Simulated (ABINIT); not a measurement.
Crystal: LaBi.

```
Bi La
1.0
     0.00000    3.28250    3.28250
     3.28250    0.00000    3.28250
     3.28250    3.28250    0.00000
Bi La
1 1
Direct
  0.50000 0.50000 0.50000
  0.00000 0.00000 0.00000
```

Base run:

```yaml
Program: ABINIT 10.8.3 (patched build)
Functional: BLYP
Potentials_or_basis: JTH PAW PBE v2.0
Cutoff: 680 eV
k_mesh: 7 × 7 × 7
Occupations: fermi-dirac, width 0.05 eV
Spin: no spin polarisation
```

Its results: band gap on the k mesh none (metal or under the smearing width); pressure 5.2 GPa.

Task: After a change of settings the same cell gave: band gap on the k mesh none (metal or under the smearing width); pressure 3.2 GPa. Which change was it?
A. functional from BLYP to PBEsol; k mesh from 7 × 7 × 7 to 9 × 9 × 9
B. functional from BLYP to PBEsol; k mesh from 7 × 7 × 7 to 6 × 6 × 6
C. functional from BLYP to AM05
D. functional from BLYP to revPBE

Result: D.

Caveats: the PAW data sets were made with another functional, which shifts forces and pressure a little; spin-orbit coupling is left out, which moves the levels of the heavy elements.

The runs don't all hold the same shells in valence.

Time and hardware: 12 timed runs behind this (inputs of 2 atoms) needed 30 s to 7.4 min of wall time each (median 4 min), on one thread of Arm Neoverse V1 or Arm Neoverse V2. Of these: PBEsol single point (3 runs), 30 to 98 s each; PBE band structure, 4.9 min. Each time covers all that its run computed. The hosts were shared with other jobs.
